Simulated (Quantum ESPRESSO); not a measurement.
# Fe2O3 (Hematite) (R-3c) in Quantum ESPRESSO: single point with PBE

Aim: the single point of Fe2O3 (Hematite) with PBE.

Everything below comes from runs of Quantum ESPRESSO 7.5. Logs are shortened: lines on timing, memory, paths and dates and some standing lists are left out, and cuts for length are marked.

## (1) The crystal as given

It takes space group R-3c (No. 167, trigonal). The conventional cell has a = 5.038 Å, b = 5.038 Å, c = 13.772 Å, α = 90.00°, β = 90.00°, γ = 120.00°. Around Fe (site symmetry 3) lie 6 O at 1.95 to 2.12 Å. O (site symmetry 2) has 4 Fe at 1.95 to 2.12 Å as nearest neighbours.

## (2) Single point, PBE, collinear spin, ferromagnetic start

pw.in reads:

```
&CONTROL
  calculation = 'scf'
  prefix = 'pwscf'
  outdir = './tmp'
  pseudo_dir = './pseudo'
  tprnfor = .true.
  tstress = .true.
  disk_io = 'nowf'
/
&SYSTEM
  ibrav = 0
  nat = 10
  ntyp = 2
  ecutwfc = 64
  ecutrho = 782
  nbnd = 67
  occupations = 'smearing'
  smearing = 'fd'
  degauss = 0.00367493
  nspin = 2
  starting_magnetization(1) = 0.2812
  starting_magnetization(2) = 0
/
&ELECTRONS
  conv_thr = 2d-09
  electron_maxstep = 120
  mixing_beta = 0.3
/
ATOMIC_SPECIES
Fe    55.8450 Fe.pbe-spn-kjpaw_psl.0.2.1.UPF
O     15.9990 O.pbe-n-kjpaw_psl.0.1.UPF
CELL_PARAMETERS angstrom
   2.5190000000    1.4543453281    4.5906666667
  -2.5190000000    1.4543453281    4.5906666667
   0.0000000000   -2.9086906562    4.5906666667
ATOMIC_POSITIONS crystal
Fe     0.3553000000    0.3553000000    0.3553000000
Fe     0.1447000000    0.1447000000    0.1447000000
Fe     0.6447000000    0.6447000000    0.6447000000
Fe     0.8553000000    0.8553000000    0.8553000000
O      0.5559000000    0.2500000000    0.9441000000
O      0.2500000000    0.9441000000    0.5559000000
O      0.9441000000    0.5559000000    0.2500000000
O      0.4441000000    0.7500000000    0.0559000000
O      0.7500000000    0.0559000000    0.4441000000
O      0.0559000000    0.4441000000    0.7500000000
K_POINTS automatic
7 7 7 0 0 0
```

Potentials or basis: SSSP 1.3 efficiency PBE.

On the command line:

```sh
OMP_NUM_THREADS=1 mpirun -n 2 pw.x -nk 2 -in pw.in > pw.out
```

pw.out:

```text
This program is part of the open-source Quantum ESPRESSO suite
     for quantum simulation of materials; please cite
         "P. Giannozzi et al., J. Phys.:Condens. Matter 21 395502 (2009);
         "P. Giannozzi et al., J. Phys.:Condens. Matter 29 465901 (2017);
         "P. Giannozzi et al., J. Chem. Phys. 152 154105 (2020);
     in publications or presentations arising from this work. More details at

     file Fe.pbe-spn-kjpaw_psl.0.2.1.UPF: wavefunction(s)  3D renormalized
     file O.pbe-n-kjpaw_psl.0.1.UPF: wavefunction(s)  2P renormalized
     Message from routine setup:
     using ibrav=0 with symmetry is DISCOURAGED, use correct ibrav instead

     K-points division:     npool     =       2
     Subspace diagonalization in iterative solution of the eigenvalue problem:
     a serial algorithm will be used

     G-vector sticks info
     --------------------
     sticks:   dense  smooth     PW     G-vecs:    dense   smooth      PW
     Sum        5395    1775    525               251639    47097    7469

     Using Slab Decomposition

     bravais-lattice index     =            0
     lattice parameter (alat)  =      10.2699  a.u.
     unit-cell volume          =     680.9564 (a.u.)^3
     number of atoms/cell      =           10
     number of atomic types    =            2
     number of electrons       =       100.00
     number of Kohn-Sham states=           67
     kinetic-energy cutoff     =      64.0000  Ry
     charge density cutoff     =     782.0000  Ry
     scf convergence threshold =      2.0E-09
     mixing beta               =       0.3000
     number of iterations used =            8  plain     mixing
     Exchange-correlation= SLA  PW   PBX  PBC
                           (   1   4   3   4   0   0   0)

     celldm(1)=  10.269875  celldm(2)=   0.000000  celldm(3)=   0.000000
     celldm(4)=   0.000000  celldm(5)=   0.000000  celldm(6)=   0.000000

     crystal axes: (cart. coord. in units of alat)
               a(1) = (   0.463513   0.267609   0.844714 )
               a(2) = (  -0.463513   0.267609   0.844714 )
               a(3) = (   0.000000  -0.535219   0.844714 )

     reciprocal axes: (cart. coord. in units 2 pi/alat)
               b(1) = (  1.078719  0.622798  0.394611 )
               b(2) = ( -1.078719  0.622798  0.394611 )
               b(3) = (  0.000000 -1.245597  0.394611 )

     PseudoPot. # 1 for Fe read from file:
     Fe.pbe-spn-kjpaw_psl.0.2.1.UPF
     Pseudo is Projector augmented-wave + core cor, Zval = 16.0
     Generated using "atomic" code by A. Dal Corso  v.5.0.99 svn rev. 10869
     Shape of augmentation charge: PSQ
     Using radial grid of 1191 points,  6 beta functions with:
                l(1) =   0
                l(2) =   0
                l(3) =   1
                l(4) =   1
                l(5) =   2
                l(6) =   2
     Q(r) pseudized with 0 coefficients

     PseudoPot. # 2 for O  read from file:
     O.pbe-n-kjpaw_psl.0.1.UPF
     Pseudo is Projector augmented-wave + core cor, Zval =  6.0
     Generated using "atomic" code by A. Dal Corso  v.5.0.99 svn rev. 10869
     Shape of augmentation charge: BESSEL
     Using radial grid of 1095 points,  4 beta functions with:
                l(1) =   0
                l(2) =   0
                l(3) =   1
                l(4) =   1
     Q(r) pseudized with 0 coefficients

     atomic species   valence    mass     pseudopotential
     Fe               16.00    55.84500     Fe( 1.00)
     O                 6.00    15.99900     O ( 1.00)

     Starting magnetic structure
     atomic species   magnetization
     Fe              0.281
     O               0.000

     12 Sym. Ops., with inversion, found ( 6 have fractional translation)

   Cartesian axes

     site n.     atom                  positions (alat units)
         1        Fe     tau(   1) = (   0.0000000  -0.0000000   0.9003802  )
         2        Fe     tau(   2) = (   0.0000000  -0.0000000   0.3666902  )
         3        Fe     tau(   3) = (  -0.0000000  -0.0000000   1.6337605  )
         4        Fe     tau(   4) = (  -0.0000000   0.0000000   2.1674505  )
         5        O      tau(   5) = (   0.1417886  -0.2896336   1.4782487  )
         6        O      tau(   6) = (  -0.3217243   0.0220242   1.4782487  )
         7        O      tau(   7) = (   0.1799357   0.2676093   1.4782487  )
         8        O      tau(   8) = (  -0.1417886   0.2896336   1.0558919  )
         9        O      tau(   9) = (   0.3217243  -0.0220242   1.0558919  )
        10        O      tau(  10) = (  -0.1799357  -0.2676093   1.0558919  )

     number of k points=    44  Fermi-Dirac smearing, width (Ry)=  0.0037
                       cart. coord. in units 2pi/alat
        k(    1) = (   0.0000000   0.0000000   0.0000000), wk =   0.0029155
        k(    2) = (   0.0000000  -0.1779424   0.0563730), wk =   0.0174927
        k(    3) = (   0.0000000  -0.3558848   0.1127460), wk =   0.0174927
        k(    4) = (   0.0000000  -0.5338272   0.1691190), wk =   0.0174927
        k(    5) = (  -0.1541026  -0.0889712   0.1127460), wk =   0.0174927
        k(    6) = (  -0.1541026  -0.2669136   0.1691190), wk =   0.0349854
[... 36 lines left out ...]
        k(   43) = (  -0.0000000  -0.0000000   0.5073571), wk =   0.0058309
        k(   44) = (  -0.0000000   1.0676544   0.1691190), wk =   0.0174927

     Dense  grid:   251639 G-vectors     FFT dimensions: (  96,  96,  96)

     Smooth grid:    47097 G-vectors     FFT dimensions: (  54,  54,  54)

     Check: negative core charge=   -0.000015
     Generating pointlists ...
     new r_m :   0.1477 (alat units)  1.5167 (a.u.) for type    1
     new r_m :   0.1477 (alat units)  1.5167 (a.u.) for type    2

     Initial potential from superposition of free atoms

     starting charge      99.9982, renormalised to     100.0000
     Starting wfcs are   76 randomized atomic wfcs
     Checking if some PAW data can be deallocated...

     Self-consistent Calculation

     iteration #  1     ecut=    64.00 Ry     beta= 0.30
     Davidson diagonalization with overlap
     ethr =  1.00E-02,  avg # of iterations =  3.2

     negative rho (up, down):  0.000E+00 6.148E-05

     total energy              =   -1565.96139854 Ry
     estimated scf accuracy    <       3.54564241 Ry

     total magnetization       =    19.99 Bohr mag/cell
     absolute magnetization    =    19.99 Bohr mag/cell
[... 31 lines left out ...]
     total energy              =   -1566.97162205 Ry
     estimated scf accuracy    <       0.05419179 Ry

     total magnetization       =    15.51 Bohr mag/cell
     absolute magnetization    =    15.51 Bohr mag/cell

     iteration #  5     ecut=    64.00 Ry     beta= 0.30
     Davidson diagonalization with overlap
     c_bands:  1 eigenvalues not converged
     c_bands:  1 eigenvalues not converged
     ethr =  5.42E-05,  avg # of iterations =  7.7

     negative rho (up, down):  0.000E+00 4.520E-04

     total energy              =   -1566.99245301 Ry
     estimated scf accuracy    <       0.01110698 Ry

     total magnetization       =    15.24 Bohr mag/cell
     absolute magnetization    =    15.24 Bohr mag/cell

     iteration #  6     ecut=    64.00 Ry     beta= 0.30
     Davidson diagonalization with overlap
     ethr =  1.11E-05,  avg # of iterations =  5.2
[... 141 lines left out ...]
     iteration # 18     ecut=    64.00 Ry     beta= 0.30
     Davidson diagonalization with overlap
     ethr =  4.69E-12,  avg # of iterations =  4.6

     negative rho (up, down):  0.000E+00 2.709E-04

     Magnetic moment per site  (integrated on atomic sphere of radius R)
     atom   1 (R=0.148)  charge= 12.9879  magn=  2.9092
     atom   2 (R=0.148)  charge= 12.9879  magn=  2.9092
     atom   3 (R=0.148)  charge= 12.9879  magn=  2.9092
     atom   4 (R=0.148)  charge= 12.9879  magn=  2.9092
     atom   5 (R=0.148)  charge=  5.3296  magn=  0.1623
     atom   6 (R=0.148)  charge=  5.3296  magn=  0.1623
     atom   7 (R=0.148)  charge=  5.3296  magn=  0.1623
     atom   8 (R=0.148)  charge=  5.3296  magn=  0.1623
     atom   9 (R=0.148)  charge=  5.3296  magn=  0.1623
     atom  10 (R=0.148)  charge=  5.3296  magn=  0.1623

     End of self-consistent calculation

 ------ SPIN UP ------------

          k = 0.0000 0.0000 0.0000 (  5867 PWs)   bands (ev):

   -78.5845 -78.5821 -78.5805 -78.5783 -44.6396 -44.6320 -44.6087 -44.6078
   -44.5838 -44.5838 -44.5815 -44.5815 -44.5606 -44.5606 -44.5549 -44.5549
    -8.7422  -7.2347  -7.1584  -7.1584  -7.1296  -7.1296   3.6520   4.6274
     4.6274   4.6632   4.6632   4.7197   5.4193   5.4193   5.5636   5.7179
     5.7179   6.5911   6.8856   6.8856   7.1518   7.5565   7.7336   7.7336
     8.0833   8.0833   8.2738   8.3902   8.3902   8.4338   8.4844   8.4844
     9.1512   9.7522   9.7522   9.9679  10.3052  10.3052  10.7159  10.7159
    11.6023  11.6023  12.1508  12.1508  15.1706  19.1770  21.2803  21.8096
    22.4743  22.5226  22.5227
[... 507 lines left out ...]
   -78.5833 -78.5832 -78.5796 -78.5794 -44.6335 -44.6329 -44.6114 -44.6113
   -44.5858 -44.5847 -44.5808 -44.5795 -44.5599 -44.5590 -44.5569 -44.5553
    -8.0651  -7.9631  -7.2279  -7.1854  -7.1439  -7.1140   4.4338   4.4715
     4.6720   4.8430   5.0368   5.1456   5.1977   5.2732   5.3430   5.3679
     5.8274   6.0211   6.9947   7.1309   7.1733   7.3651   7.4605   7.6364
     8.1940   8.2277   8.2515   8.3031   8.3152   8.3632   8.9870   9.0823
     9.1153   9.2743   9.3626   9.4990  10.3048  10.4287  10.7157  10.8980
    11.3255  11.5203  11.7295  11.8219  17.8325  18.1248  21.3272  21.5974
    21.7998  22.2794  22.3485

 ------ SPIN DOWN ----------

          k = 0.0000 0.0000 0.0000 (  5867 PWs)   bands (ev):

   -74.9004 -74.8974 -74.8956 -74.8931 -41.0330 -41.0330 -41.0296 -41.0296
   -41.0048 -41.0048 -40.9976 -40.9976 -40.9737 -40.9637 -40.9357 -40.9348
    -8.4322  -6.9234  -6.8238  -6.8238  -6.8094  -6.8094   4.2351   5.2478
     5.2478   5.2703   5.4979   5.4979   6.2247   6.6040   6.6040   6.8808
     6.8808   7.0518   7.5658   8.1130   8.1130   8.8568   8.8568   8.9014
    11.1554  11.1554  11.2135  11.4609  11.4609  11.4918  11.4918  11.7191
    12.2877  12.2877  12.3065  12.4589  12.9315  12.9315  13.0272  13.0272
    13.8871  13.8871  14.3618  14.3618  15.7998  19.7484  22.0039  23.0092
    23.1090  23.2217  23.2217
[... 507 lines left out ...]
   -74.8989 -74.8988 -74.8946 -74.8944 -41.0354 -41.0341 -41.0290 -41.0276
   -41.0041 -41.0027 -41.0004 -40.9981 -40.9652 -40.9644 -40.9391 -40.9390
    -7.7532  -7.6507  -6.9074  -6.8641  -6.8117  -6.7825   5.0844   5.1680
     5.4473   5.5485   5.9166   5.9876   6.0280   6.1968   6.4651   6.5425
     6.7026   6.7590   7.8320   7.9317   8.1354   8.2580   8.4196   8.5904
    11.3208  11.3213  11.3833  11.4129  11.5994  11.7014  11.7376  11.8123
    11.8563  11.9262  12.1322  12.1944  12.9830  13.0649  13.2333  13.3484
    13.6304  13.7874  14.0081  14.0660  18.4295  18.7148  21.9892  22.2323
    22.6147  23.0371  23.2663

     the Fermi energy is    11.4040 ev

!    total energy              =   -1566.99548918 Ry
     total all-electron energy =    -11085.262986 Ry
     estimated scf accuracy    <          6.7E-10 Ry
     smearing contrib. (-TS)   =      -0.00746719 Ry
     internal energy E=F+TS    =   -1566.98802199 Ry

     The total energy is F=E-TS. E is the sum of the following terms:
     one-electron contribution =    -628.24860960 Ry
     hartree contribution      =     367.98359673 Ry
     xc contribution           =    -183.53762952 Ry
     ewald contribution        =    -761.46415663 Ry
     one-center paw contrib.   =    -361.72122297 Ry

     total magnetization       =    13.95 Bohr mag/cell
     absolute magnetization    =    13.97 Bohr mag/cell

     convergence has been achieved in  18 iterations

     negative rho (up, down):  0.000E+00 2.709E-04

     Forces acting on atoms (cartesian axes, Ry/au):

     atom    1 type  1   force =    -0.00000000   -0.00000000   -0.03447380
     atom    2 type  1   force =     0.00000000    0.00000000    0.03447380
     atom    3 type  1   force =     0.00000000    0.00000000    0.03447380
     atom    4 type  1   force =     0.00000000   -0.00000000   -0.03447380
     atom    5 type  2   force =     0.00229826    0.00398070   -0.00000000
     atom    6 type  2   force =     0.00229826   -0.00398070    0.00000000
     atom    7 type  2   force =    -0.00459651    0.00000000   -0.00000000
     atom    8 type  2   force =    -0.00229826   -0.00398070   -0.00000000
     atom    9 type  2   force =    -0.00229826    0.00398070   -0.00000000
     atom   10 type  2   force =     0.00459651   -0.00000000   -0.00000000

     Total force =     0.069861     Total SCF correction =     0.000036

     Computing stress (Cartesian axis) and pressure

     negative rho (up, down):  0.000E+00 2.709E-04
          total   stress  (Ry/bohr**3)                   (kbar)     P=      -48.57
  -0.00032082   0.00000000   0.00000000          -47.19        0.00        0.00
  -0.00000000  -0.00032082  -0.00000000           -0.00      -47.19       -0.00
  -0.00000000   0.00000000  -0.00034885           -0.00        0.00      -51.32

=------------------------------------------------------------------------------=
   JOB DONE.
=------------------------------------------------------------------------------=
```

It took 36 min on 2 MPI ranks of Arm Neoverse N1, shared host; peak memory 1.7 GiB.

What came out:

- Free energy: -21320.0598 eV
- Pressure: -4.9 GPa
- Largest force: 0.886 eV/Å
- Band gap on the k mesh: none (metal or under the smearing width)
- Net moment: 13.95 μB per cell
- Absolute moment: 13.97 μB per cell
- Site moments: Fe +2.91; O +0.16 μB
- Valence electrons inside the program's atomic spheres: Fe 12.99; O 5.33

Forces in eV/Å, atoms in the order of the input:
```
Fe   0.000  0.000 -0.886
Fe   0.000  0.000  0.886
Fe   0.000  0.000  0.886
Fe   0.000  0.000 -0.886
O    0.059  0.102  0.000
O    0.059 -0.102  0.000
O   -0.118  0.000  0.000
O   -0.059 -0.102  0.000
O   -0.059  0.102  0.000
O    0.118  0.000  0.000
```

Levels at points of the mesh, in eV from the Fermi level:
Spin up:
| k point | band 54 | band 55 | band 56 | band 57 | band 58 | band 59 | band 60 | band 61 |
| --- | --- | --- | --- | --- | --- | --- | --- | --- |
| (0.00, 0.00, 0.00) | -1.10 | -0.69 | -0.69 | 0.20 | 0.20 | 0.75 | 0.75 | 3.77 |
Spin down:
```tsv
k point	band 40	band 41	band 42	band 43	band 44	band 45	band 46	band 47
(0.00, 0.00, 0.00)	-2.50	-0.25	-0.25	-0.19	0.06	0.06	0.09	0.09
```

Caveat: semilocal functionals often make such compounds metallic where correlation or magnetic order opens a gap, which also shifts bond lengths; only a ferromagnetic start was run, and an antiferromagnetic order may lie lower in energy. With open d or f shells a metallic result of PBE can be an artefact of self-interaction; +U or a hybrid may open a gap.
